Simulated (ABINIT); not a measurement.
CaF2 (Fluorite):

```
Ca F
1.0
     0.00000    2.73100    2.73100
     2.73100    0.00000    2.73100
     2.73100    2.73100    0.00000
Ca F
1 2
Direct
  0.00000 0.00000 0.00000
  0.75000 0.75000 0.75000
  0.25000 0.25000 0.25000
```

Base run:

| Property | Result |
| --- | --- |
| Program | ABINIT 10.8.3 (patched build) |
| Functional | r2SCAN |
| Potentials or basis | JTH PAW PBE v2.0 |
| Cutoff | 762 eV |
| k mesh | 6 × 6 × 6 |
| Occupations | fermi-dirac, width 0.05 eV |
| Spin | no spin polarisation |

Its results: band gap on the k mesh 7.95 eV, indirect (least direct gap 8.21 eV); pressure -2.0 GPa.

Question: After a change of settings the same cell gave: band gap on the k mesh 8.10 eV, indirect (least direct gap 8.21 eV); pressure -2.0 GPa. Which change was it?
A. k mesh from 6 × 6 × 6 to 3 × 3 × 3
B. functional from r2SCAN to PBE; cutoff from 762 eV to 626 eV; fine-grid cutoff from 1360.57 eV to 1224.51 eV
C. functional from r2SCAN to PBEsol; cutoff from 762 eV to 626 eV; fine-grid cutoff from 1360.57 eV to 1224.51 eV

Answer: A.

Caveats: some runs use coarse meshes; the PAW data sets were made with another functional, which shifts forces and pressure a little; an odd mesh through Γ misses points on the zone boundary, where band edges often lie (some runs).

Wall time of the runs with 3 atoms in the input: PBE single point, 21 s; PBEsol single point, 29 s; r2SCAN single point (3 runs), 42 s to 1.7 min each. They ran on one thread of Arm Neoverse N1. Launch command: `abinit run.abi > log 2>&1`. Each time covers all that its run computed. The hosts were shared, so the times are rough.
